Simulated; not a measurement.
# TaF3: stress in a strained cell

Aim: deform TaF3 (zz strain of -2 %) and compute stress, forces and field gradients with LAPW, PAW and all-electron datasets made for the crystal.

Computed with an electronic-structure code (DFT LDA, scalar-relativistic, unless a step's input says otherwise).

## (1) Starting point

Symmetry: Pm-3m, No. 221, cubic system. The conventional cell has a = 3.901 Å, b = 3.901 Å, c = 3.901 Å, α = 90.00°, β = 90.00°, γ = 90.00°. Around Ta (site symmetry m-3m) lie 6 F at 1.95 Å. F (site symmetry 4/mmm) has 2 Ta at 1.95 Å in its first shell of neighbours.

Structure file:

```xyz
4
Lattice="3.9012 0.0000 0.0000 0.0000 3.9012 0.0000 0.0000 0.0000 3.9012" Properties=species:S:1:pos:R:3 pbc="T T T"
Ta    0.0000    0.0000    0.0000
F     1.9506    0.0000    0.0000
F     0.0000    1.9506    0.0000
F     0.0000    0.0000    1.9506
```

Atoms are numbered in the order of the input: Ta1, F2, F3, F4.

## (2) After the deformation

Space group Pm-3m before, P4/mmm after.

## (3) Full-potential LAPW

Contents of input.yaml:

```yaml
crystal:
  lattice:
    - [3.9012, 0.0, 0.0]
    - [0.0, 3.9012, 0.0]
    - [0.0, 0.0, 3.823176]
  atoms:
    - { symbol: Ta, position: [0.0, 0.0, 0.0] }
    - { symbol: F, position: [0.5, 0.0, 0.0] }
    - { symbol: F, position: [0.0, 0.5, 0.0] }
    - { symbol: F, position: [0.0, 0.0, 0.5] }
kpoints:
  mp_grid: { grid: [7, 7, 7] }
  band_path:
    path:
      - [0.0, 0.0, 0.0]
      - [0.0, 0.5, 0.0]
      - [0.5, 0.5, 0.0]
      - [0.0, 0.0, 0.0]
      - [0.0, 0.0, 0.5]
      - [0.0, 0.5, 0.5]
      - [0.5, 0.5, 0.5]
      - [0.0, 0.0, 0.5]
      - [0.0, 0.5, 0.0]
    npoints: 5
scf:
  occupations: { method: fermi_dirac, width: 0.03 }
hamiltonian:
  xc: lda
  pseudopotentials: { kind: all_electron, lapw: { basis_error: 0.001 } }
output:
  forces: true
  stress: true
  eigenvalues: true
```

Started as:

```sh
dft run input.yaml --threads 1 --pin off --max-ram 4096MiB --backend cpu --events-out ev --progress --plain --runs-dir out
```

Output, shortened:

```text
LAPW: plane waves up to 11.776 Å⁻¹, error target 1.0e-3 eV per atom; small_component_spin mean_spin; F in spheres of 0.821 Å, 9 of its electrons in bands, Dirac shells []; Ta in spheres of 1.091 Å, 45 of its electrons in bands, Dirac shells []
[...]
Pseudopotentials: kind: all_electron
Pseudopotential: Ta, LAPW, valence charge 45, Koelling and Harmon's equation, gaussian nucleus
Pseudopotential: F, LAPW, valence charge 9, Koelling and Harmon's equation, gaussian nucleus
Functional definition: SPW92
[...]
Crystal: 4 atoms, lattice volume = 58.186 Å³
Basis set: ecut = 528.3015763278011 eV, 1599 PW (Γ), exchange–correlation at level 2
Bands: 44, of which v1, the nominal top of the filled ones, is band 36 counted from 1 (35 counted from 0)
Symmetry: 16 space group operations
Space group: P4/mmm (ITA 123), of the structure as read, at distance tolerance 3.9e-5 Å
k-points: 40 of 343
[...]
SCF iter   1: F=—  HF=-432434.416957 eV  |F-HF|=—  |Δ(HF+E_count)|=         —  Δρ=6.39e-2  dr2=2.20e0  ethr=3.05e-3  ⟨swp⟩=2.0  Hψ=11245  notcnv=0
[...]
the basis was enlarged: its passes take 258.1 KiB over the memory plan, 1 of 1 planned eigensolver slots
[...]
SCF iter  10: F=-432433.078140 eV  HF=-432433.078140 eV  |F-HF|=5.82e-9  |Δ(HF+E_count)|=   5.63e-8  Δρ=6.50e-6  dr2=2.10e-8  ethr=2.90e-10  ⟨swp⟩=2.8  Hψ=5059  notcnv=0
[...]
NSCF: frozen V_eff on 41 k-points
SCF converged after 10 iterations
Free energy (F): -432433.078140 eV
[...]
E sigma→0 (E₀):  -432433.071386 eV
Entropy (-TS):   -0.013507 eV (-3.377 meV/atom)
Fermi energy:    11.873108 eV
[...]
--- Forces (eV/Å), atoms counted from 1 ---
  atom   1  Ta    -0.00000000     0.00000000     0.00000000
  atom   2  F      0.00000000     0.00000000     0.00000000
  atom   3  F      0.00000000     0.00000000     0.00000000
  atom   4  F      0.00000000     0.00000000     0.00000000
[...]
--- Stress (GPa, compression-positive) ---
       16.650876       0.000000       0.000000
        0.000000      16.650876       0.000000
        0.000000       0.000000      25.745193
  P = ⅓ Tr σ = 19.6823 GPa (196.823 kbar)
--- Band table (eV; the first three rows and the last of 40) ---
[...]
```

Wall time 82 s (1 thread of Arm Neoverse V2, shared host); peak memory 0.65 GiB.

This run gives: pressure 19.68 GPa; no gap.

## (4) PAW with frozen cores

Contents of input.yaml:

```yaml
crystal:
  lattice:
    - [3.9012, 0.0, 0.0]
    - [0.0, 3.9012, 0.0]
    - [0.0, 0.0, 3.823176]
  atoms:
    - { symbol: Ta, position: [0.0, 0.0, 0.0] }
    - { symbol: F, position: [0.5, 0.0, 0.0] }
    - { symbol: F, position: [0.0, 0.5, 0.0] }
    - { symbol: F, position: [0.0, 0.0, 0.5] }
kpoints:
  mp_grid: { grid: [7, 7, 7] }
scf:
  occupations: { method: fermi_dirac, width: 0.03 }
hamiltonian:
  xc: lda
  pseudopotentials: { kind: paw }
output:
  forces: true
  stress: true
  eigenvalues: true
  efg: { contact_densities: true }
```

Started as:

```sh
dft run input.yaml --threads 1 --pin off --max-ram 4096MiB --backend cpu --events-out ev --progress --plain --runs-dir out
```

Output, shortened:

```text
Ta: output.efg is read without spin–orbit coupling, which moves field gradients at and beside such atoms by some per cent and up to a factor of two; PAW files take it under magnetization.noncollinear and magnetization.spin_orbit
[...]
Pseudopotentials: kind: paw
Pseudopotential: Ta, paw, valence charge 13, recommended cutoff 420 eV (normal)
Pseudopotential: F, paw, valence charge 7, recommended cutoff 420 eV (normal)
Functional definition: SPW92
[...]
Crystal: 4 atoms, lattice volume = 58.186 Å³
Basis set: ecut = 420 eV, 1157 PW (Γ)
Bands: 21, of which v1, the nominal top of the filled ones, is band 17 counted from 1 (16 counted from 0)
Symmetry: 16 space group operations
Space group: P4/mmm (ITA 123), of the structure as read, at distance tolerance 3.9e-5 Å
k-points: 40 of 343
[...]
--- PAW observables at the nuclei: V_zz in 10²¹ V/m², potentials from the cell's mean, atoms counted from 1 ---
  atom   1  Ta V_zz =    -8.798609   η = 0.0000   by run symmetry: allowed
            electrostatic potential = -14486.893200 V   contact ρ = 8123565.718172 e/Å³
  atom   2  F  V_zz =    +7.067559   η = 0.0112   by run symmetry: allowed
            electrostatic potential = -737.220036 V   contact ρ = 3084.324768 e/Å³
  atom   3  F  V_zz =    +7.067559   η = 0.0112   by run symmetry: allowed
            electrostatic potential = -737.220036 V   contact ρ = 3084.324768 e/Å³
  atom   4  F  V_zz =    +5.768339   η = 0.0000   by run symmetry: allowed
            electrostatic potential = -736.954440 V   contact ρ = 3084.361365 e/Å³
--- Band table (eV; the first three rows and the last of 40) ---
  k-point 0: bands = ["-60.1409", "-27.1139", "-26.9936", "-26.9936", "-18.9320", "-18.4749", "-18.3165", "-0.2557", "-0.2557", "-0.1854", "0.5960", "0.5960", "0.7688", "0.8282", "0.8499", "0.8499", "8.6451", "8.6451", "8.6716", "9.2739", "12.5404"]
[...]
```

It took 4 s on 1 thread of Arm Neoverse V2, shared host; peak memory 0.37 GiB.

Read from it: pressure 19.75 GPa; no gap; Vzz Ta1 -8.80 (η = 0.00), F2 7.07 (η = 0.01), F4 5.77 (η = 0.00) (10²¹ V/m²).

## (5) Datasets made for this crystal

Changes to input.yaml since step 4:

```diff
@@ -16,3 +16,3 @@
   xc: lda
-  pseudopotentials: { kind: paw }
+  pseudopotentials: { kind: all_electron, datasets: crystal }
 output:
```

Started as:

```sh
dft run input.yaml --threads 1 --pin off --max-ram 4096MiB --backend cpu --events-out ev --progress --plain --runs-dir out
```

Output, shortened:

```text
[...]
band count auto-derived: 30 (N_el = 48.0; filled up to band 24; 29 by the electrons, moments and atoms)
Ta: output.efg is read without spin–orbit coupling, which moves field gradients at and beside such atoms by some per cent and up to a factor of two; PAW files take it under magnetization.noncollinear and magnetization.spin_orbit
[...]
Pseudopotentials: kind: all_electron
Pseudopotential: Ta, paw, valence charge 27, recommended cutoff 560 eV (normal), Koelling and Harmon's equation, gaussian nucleus
Pseudopotential: F, paw, valence charge 7, recommended cutoff 560 eV (normal), Koelling and Harmon's equation, gaussian nucleus
Functional definition: SPW92
[...]
Crystal: 4 atoms, lattice volume = 58.186 Å³
Basis set: ecut = 560 eV, 1775 PW (Γ)
Bands: 30, of which v1, the nominal top of the filled ones, is band 24 counted from 1 (23 counted from 0)
Symmetry: 16 space group operations
[...]
--- Stress (GPa, compression-positive) ---
       16.651366       0.000000       0.000000
        0.000000      16.651366       0.000000
        0.000000       0.000000      25.745450
  P = ⅓ Tr σ = 19.6827 GPa (196.827 kbar)
--- PAW observables at the nuclei: V_zz in 10²¹ V/m², potentials from the cell's mean, atoms counted from 1 ---
  atom   1  Ta V_zz =    -7.622709   η = 0.0000   by run symmetry: allowed
            electrostatic potential = -14480.332871 V   contact ρ = 8119429.544468 e/Å³
  atom   2  F  V_zz =    +7.076024   η = 0.0117   by run symmetry: allowed
            electrostatic potential = -735.131169 V   contact ρ = 3085.307136 e/Å³
  atom   3  F  V_zz =    +7.076024   η = 0.0117   by run symmetry: allowed
            electrostatic potential = -735.131169 V   contact ρ = 3085.307136 e/Å³
  atom   4  F  V_zz =    +5.799886   η = 0.0000   by run symmetry: allowed
            electrostatic potential = -734.850584 V   contact ρ = 3085.338619 e/Å³
--- Band table (eV; the first three rows and the last of 40) ---
[... band rows left out ...]
[...]
```

It took 20 s on 1 thread of Arm Neoverse V2, shared host; peak memory 0.75 GiB.

This run gives: pressure 19.68 GPa; no gap; Vzz Ta1 -7.62 (η = 0.00), F2 7.08 (η = 0.01), F4 5.80 (η = 0.00) (10²¹ V/m²).

## (6) Stress and forces compared

Stress (GPa, compression positive):

```csv
method,xx,yy,zz,yz,xz,xy
LAPW,16.65,16.65,25.75,0.00,0.00,0.00
PAW,16.71,16.71,25.84,0.00,0.00,0.00
crystal datasets,16.65,16.65,25.75,0.00,0.00,0.00
```

| method | pressure (GPa) | Vzz Ta1 (10²¹ V/m²) | Vzz F2 (10²¹ V/m²) | Vzz F4 (10²¹ V/m²) | SCF cycles, by the record's count |
| --- | --- | --- | --- | --- | --- |
| LAPW | 19.68 | – | – | – | 10 |
| PAW | 19.75 | -8.80 | 7.07 | 5.77 | 8 |
| crystal datasets | 19.68 | -7.62 | 7.08 | 5.80 | 10 |

## (7) Summary of results

| quantity | value |
| --- | --- |
| pressure | LAPW 19.68, PAW 19.75, crystal datasets 19.68 GPa |
| largest shear or deviatoric stress (LAPW) | 6.06 GPa |

What this shows: The largest part of the stress beyond the pressure is 6.06 GPa in size, in the zz component; the atoms are carried along and not relaxed. No run of the undeformed cell stands beside it, so pressure and stress hold what the given cell had before the change, as far as its symmetry allows. PAW: stress within 0.10 GPa of LAPW. Crystal datasets: stress within 0.01 GPa of LAPW. Spin-orbit coupling is left out, though the cell holds Ta; in elements this heavy it can shift bands and gaps by tenths of an eV.
